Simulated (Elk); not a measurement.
**Band table of HfN, speed of light × 5**

```
CELL_PARAMETERS angstrom
0.00000 2.25600 2.25600
2.25600 0.00000 2.25600
2.25600 2.25600 0.00000
ATOMIC_POSITIONS crystal
Hf 0.00000 0.00000 0.00000
N 0.50000 0.50000 0.50000
```

The cell is entry 1539404 of the Crystallography Open Database, unrelaxed.

Computed with Elk 11.2.3 (with local patches); functional PBEsol, scalar-relativistic. Settings: a Γ-centred 12×12×12 k mesh, Fermi–Dirac smearing of 0.054 eV, R·Kmax = 7.5, lmax = 8, sphere radii Hf 2.46, N 1.58 bohr, no spin polarisation. Methods: all-electron APW+lo with Dirac cores.

This run: speed of light scaled by 5.

The speed of light is scaled for the sake of the experiment; factors under 1 make relativity stronger than in nature.

Spin–orbit coupling is left out of the bands (the Dirac cores keep it), which matters for the heavy atoms. Elk's basis wasn't converged run by run.

Path points, in fractions of the reciprocal vectors: Γ (0.000, 0.000, 0.000), X (0.500, 0.000, 0.500), U (0.625, 0.250, 0.625), K (0.375, 0.375, 0.750), L (0.500, 0.500, 0.500), W (0.500, 0.250, 0.750). The distance column jumps between branches of the path. Levels in eV from the Fermi level; bands 5 to 21, counted from the lowest band of the run. The gap is zero.

```
# k(1/Å) point b5 b6 b7 b8 b9 b10 b11 b12 b13 b14 b15 b16 b17 b18 b19 b20 b21
0.000 Γ -17.67 -17.67 -17.67 -17.66 -17.61 -17.61 -17.61 -16.42 -2.61 -2.61 -2.61 -0.50 -0.50 -0.50 1.75 1.75 3.48
0.199 - -17.68 -17.67 -17.67 -17.66 -17.61 -17.61 -17.61 -16.26 -3.55 -2.85 -2.85 -0.76 0.00 0.00 1.83 2.53 4.00
0.398 - -17.69 -17.67 -17.67 -17.66 -17.62 -17.62 -17.62 -15.89 -5.01 -3.20 -3.20 -1.40 1.12 1.12 2.08 3.25 5.87
0.597 - -17.69 -17.66 -17.66 -17.65 -17.63 -17.62 -17.62 -15.54 -6.01 -3.39 -3.39 -2.16 2.44 2.44 2.46 3.85 7.93
0.796 - -17.69 -17.65 -17.65 -17.64 -17.64 -17.63 -17.63 -15.45 -6.19 -3.41 -3.41 -2.87 2.92 3.71 3.71 4.53 9.28
0.995 - -17.67 -17.65 -17.65 -17.64 -17.63 -17.63 -17.63 -15.64 -5.65 -3.42 -3.30 -3.30 3.38 4.66 4.66 5.23 9.63
1.194 - -17.65 -17.65 -17.65 -17.65 -17.63 -17.63 -17.62 -15.90 -4.89 -3.76 -3.16 -3.16 3.72 5.15 5.15 5.71 9.53
1.393 X -17.65 -17.65 -17.65 -17.64 -17.63 -17.63 -17.62 -16.02 -4.52 -3.88 -3.10 -3.10 3.85 5.28 5.28 5.83 9.61
1.557 - -17.65 -17.65 -17.65 -17.64 -17.64 -17.63 -17.62 -15.93 -4.55 -4.26 -3.35 -2.69 4.26 5.05 5.15 5.92 9.91
1.721 - -17.66 -17.65 -17.65 -17.64 -17.64 -17.63 -17.62 -15.68 -4.94 -4.65 -3.95 -1.87 4.50 4.78 5.29 6.07 10.62
1.885 U -17.68 -17.65 -17.65 -17.64 -17.64 -17.63 -17.62 -15.33 -5.69 -4.78 -4.62 -0.75 3.83 4.22 6.05 6.61 11.51
2.738 K -17.68 -17.65 -17.65 -17.64 -17.64 -17.63 -17.62 -15.33 -5.69 -4.78 -4.62 -0.75 3.83 4.22 6.05 6.61 11.51
2.922 - -17.70 -17.65 -17.65 -17.64 -17.63 -17.63 -17.62 -14.93 -6.44 -5.26 -4.89 0.79 3.05 3.44 5.70 8.02 12.12
3.107 - -17.71 -17.65 -17.65 -17.64 -17.63 -17.63 -17.62 -14.66 -6.90 -5.64 -4.91 2.30 2.38 2.58 5.13 8.84 10.04
3.292 - -17.71 -17.65 -17.65 -17.64 -17.63 -17.63 -17.62 -14.67 -6.91 -5.70 -4.78 1.61 1.74 3.34 4.50 8.19 8.60
3.476 - -17.71 -17.66 -17.64 -17.64 -17.64 -17.63 -17.62 -14.96 -6.41 -5.43 -4.47 0.98 0.98 3.08 3.73 7.08 7.42
3.661 - -17.70 -17.66 -17.65 -17.65 -17.63 -17.62 -17.61 -15.43 -5.51 -4.85 -3.98 0.35 0.44 1.96 3.02 5.74 6.05
3.845 - -17.69 -17.67 -17.66 -17.66 -17.62 -17.62 -17.61 -15.92 -4.37 -4.01 -3.39 -0.12 -0.01 0.79 2.49 3.97 4.84
4.030 - -17.68 -17.67 -17.67 -17.66 -17.61 -17.61 -17.61 -16.28 -3.22 -3.10 -2.85 -0.41 -0.36 -0.10 2.01 2.44 3.84
4.215 Γ -17.67 -17.67 -17.67 -17.66 -17.61 -17.61 -17.61 -16.42 -2.61 -2.61 -2.61 -0.50 -0.50 -0.50 1.75 1.75 3.48
4.416 - -17.68 -17.67 -17.67 -17.66 -17.61 -17.61 -17.61 -16.26 -3.24 -3.08 -3.08 -0.26 -0.26 -0.25 2.34 2.34 3.88
4.617 - -17.70 -17.66 -17.66 -17.66 -17.62 -17.62 -17.61 -15.82 -4.48 -3.97 -3.97 0.18 0.33 0.33 3.70 3.70 4.83
4.818 - -17.71 -17.65 -17.65 -17.65 -17.63 -17.63 -17.61 -15.22 -5.77 -4.84 -4.84 0.75 1.19 1.19 5.33 5.33 5.82
5.019 - -17.73 -17.65 -17.65 -17.64 -17.63 -17.63 -17.61 -14.59 -6.89 -5.51 -5.51 1.57 2.20 2.20 6.28 6.94 6.94
5.220 - -17.74 -17.65 -17.65 -17.63 -17.63 -17.63 -17.61 -14.10 -7.68 -5.93 -5.93 2.62 3.11 3.11 5.83 8.26 8.26
5.421 L -17.74 -17.65 -17.65 -17.63 -17.63 -17.63 -17.61 -13.90 -7.97 -6.07 -6.07 3.37 3.51 3.51 5.20 8.85 8.85
5.585 - -17.74 -17.65 -17.65 -17.63 -17.63 -17.63 -17.61 -14.01 -7.82 -5.99 -5.96 2.98 3.21 3.56 5.82 8.75 8.76
5.749 - -17.73 -17.65 -17.65 -17.63 -17.63 -17.63 -17.62 -14.28 -7.43 -5.77 -5.68 2.21 2.73 3.80 6.58 8.45 8.83
5.913 - -17.71 -17.65 -17.65 -17.63 -17.63 -17.62 -17.62 -14.64 -6.88 -5.45 -5.35 1.63 2.12 4.19 6.52 8.00 9.77
6.077 - -17.70 -17.65 -17.65 -17.63 -17.63 -17.63 -17.62 -14.96 -6.32 -5.11 -5.07 1.29 1.58 4.67 6.03 7.47 11.18
6.241 - -17.68 -17.65 -17.65 -17.64 -17.64 -17.64 -17.62 -15.19 -5.85 -4.90 -4.89 1.17 1.25 5.10 5.60 7.03 12.49
6.405 W -17.67 -17.65 -17.65 -17.65 -17.64 -17.64 -17.62 -15.27 -5.66 -4.84 -4.84 1.14 1.14 5.29 5.43 6.86 12.56
6.579 - -17.67 -17.65 -17.65 -17.65 -17.64 -17.64 -17.62 -15.39 -5.33 -4.80 -4.78 -0.24 2.56 5.29 5.31 6.72 11.85
6.753 - -17.66 -17.65 -17.65 -17.64 -17.64 -17.64 -17.62 -15.66 -4.66 -4.60 -4.51 -1.49 3.87 4.94 5.28 6.33 10.76
6.928 - -17.65 -17.65 -17.65 -17.64 -17.64 -17.63 -17.62 -15.92 -4.56 -4.22 -3.56 -2.53 4.26 4.88 5.28 5.95 9.94
7.102 X -17.65 -17.65 -17.65 -17.64 -17.63 -17.63 -17.62 -16.02 -4.52 -3.88 -3.10 -3.10 3.85 5.28 5.28 5.83 9.61
```

The Elk run behind this (2 atoms in its input) needed 55 s of wall time on one thread of Arm Neoverse N1. The command was `OMP_NUM_THREADS=1 elk`. The host was shared with other jobs, which can slow a run.
